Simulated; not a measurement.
**PdGe: pressure against volume**

PdGe, Pnma, a = 5.874 Å, b = 3.558 Å, c = 6.346 Å. The structure is a COD entry; whether it is the stable form wasn't checked. The program: PBE, PAW, 420 eV, Γ-centred 6×10×6 mesh on 8 atoms, Gaussian smearing 0.10 eV; no spin polarisation. Shape and atoms are relaxed at each volume; pressure is positive in compression.

| V (Å³/atom) | P (GPa) |
| --- | --- |
| 14.590 | ? |
| 15.087 | 14.76 |
| 15.584 | 8.89 |
| 16.082 | 4.05 |
| 16.579 | 0.00 |
| 17.076 | -3.35 |
| 17.574 | -6.09 |
| 18.237 | -8.97 |

Problem. Take V0 = 16.579 Å³/atom, fit the third-order Birch–Murnaghan form to the other rows, and predict the missing pressure.

Solution. With the Eulerian strain f = ½[(V0/V)^(2/3) − 1] and y = P/[3f(1 + 2f)^(5/2)], the form is the line y = B0 + 1.5 B0 (B0′ − 4) f. Rows (f, y): 0.03244, 129.6; 0.02106, 126.9; 0.01025, 125.2; -0.00975, 120.3; -0.01906, 117.4; -0.03078, 113.9. Means f = 0.0006933, y = 122.22; Σ(Δf)² = 0.003004, ΣΔfΔy = 0.7352; the slope is their ratio. y = 122.0 + 244.8 f GPa, so B0 = 122.0 GPa and B0′ = 4 + 2 × (244.8)/(3 × 122.0) = 5.34. At V = 14.590, f = 0.04447, y = 132.89 and P = 21.94 GPa. The run gave 21.77 GPa, so the fit is 0.17 GPa too high, a small miss on the scale of the series.

Cost: 8 runs of about 28 core-minutes in all, on Arm Neoverse V2 (shared hosts).